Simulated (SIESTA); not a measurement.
Wanted: an ASE script for a SIESTA 5.4.2 run.

```
Task                : relaxation of cell and atoms
Functional          : xPBE
Potentials or basis : PseudoDojo 0.5 standard (PBE files)
Basis               : DZ (energy shift 0.02 Ry)
Grid cutoff         : 800 Ry
Energy shift        : 0.02 Ry
k mesh              : 10 × 10 × 10
Occupations         : fermi-dirac, width 0.05 eV
Spin                : no spin polarisation
force tolerance     : 0.02 eV/Å
```

The structure of NbC (Niobocarbide) lies in NbC.cif:

```cif
data_NbC
_cell_length_a 3.16013092
_cell_length_b 3.16013092
_cell_length_c 3.16013092
_cell_angle_alpha 60.00000000
_cell_angle_beta 60.00000000
_cell_angle_gamma 60.00000000
_space_group_name_H-M_alt 'P1'
_space_group_name_Hall 'P 1'
_space_group_IT_number 1
loop_
_space_group_symop_operation_xyz
'x,y,z'
loop_
_atom_site_label
_atom_site_type_symbol
_atom_site_symmetry_multiplicity
_atom_site_Wyckoff_symbol
_atom_site_fract_x
_atom_site_fract_y
_atom_site_fract_z
_atom_site_occupancy
Nb1 Nb 1 a 0.0000000000 0.0000000000 0.0000000000 1
C1 C 1 a 0.5000000000 0.5000000000 0.5000000000 1
```

One way to write it, as run:

run.py

```python
from ase.io import read
from ase.calculators.siesta import Siesta
from ase.units import Ry, GPa
from ase.optimize import BFGS
from ase.filters import FrechetCellFilter

atoms = read("NbC.cif")

fdf = {
    'SCFMustConverge': False,
    'XC.Mix': ['2', 'GGA LIBXC-00-GGA_X_XPBE 1.0 0.0', 'GGA LIBXC-00-GGA_C_XPBE 0.0 1.0'],
    'OccupationFunction': 'FD',
    'ElectronicTemperature': '0.05 eV',
    'MaxSCFIterations': '120',
    'SCF.Mixer.Method': 'Pulay',
    'SCF.Mixer.Weight': '0.25',
    'SCF.Mixer.History': '8',
    'SCF.DM.Tolerance': '5.0e-05',
    'SCF.H.Tolerance': '1.0e-03 eV',
    'WriteForces': 'true',
    'Charge.Mulliken': 'end',
}
calc = Siesta(
    label="NbC",
    command="siesta < PREFIX.fdf > PREFIX.out",
    pseudo_path="pseudos",
    pseudo_qualifier="",
    xc=('GGA', 'PBE'),
    basis_set="DZ",
    mesh_cutoff=800 * Ry,
    energy_shift=0.02 * Ry,
    kpts=[10, 10, 10],
    spin="non-polarized",
    fdf_arguments=fdf,
)
atoms.calc = calc

opt = BFGS(FrechetCellFilter(atoms), trajectory="relax.traj")
converged = opt.run(fmax=0.02, steps=40)
print("converged:", converged)
print("cell (A):", atoms.cell.cellpar().round(5))
print("scaled positions:")
print(atoms.get_scaled_positions().round(6))
print(f"energy = {atoms.get_potential_energy():.6f} eV")
free = atoms.get_potential_energy(force_consistent=True)
print(f"free energy = {free:.6f} eV")
print("forces (eV/A):")
print(atoms.get_forces(apply_constraint=False).round(6))
print("stress (GPa, Voigt order, tension positive):", (atoms.get_stress() / GPa).round(4))
```

Potentials or basis: PseudoDojo 0.5 standard (PBE files), DZ (energy shift 0.02 Ry).

Command:

```bash
$ python run.py
```

It gave:

```yaml
Pressure_after_relaxing: 0.1 GPa
Band_gap_on_the_k_mesh: none (metal or under the smearing width)
```

Caveat: the basis has no polarisation orbitals; the relaxation stopped at its first step, so nothing moved; semicore shells carry a single zeta, which can move pressures by several GPa and volumes by a few percent; the potentials were made for another functional, which shifts forces and pressure; the basis of atomic orbitals isn't converged, which shifts pressures, moduli and gaps.

It took 19 s on 1 thread of AMD EPYC 7R13 Processor (Zen 3), with other jobs on the host, peak memory 0.22 GiB.
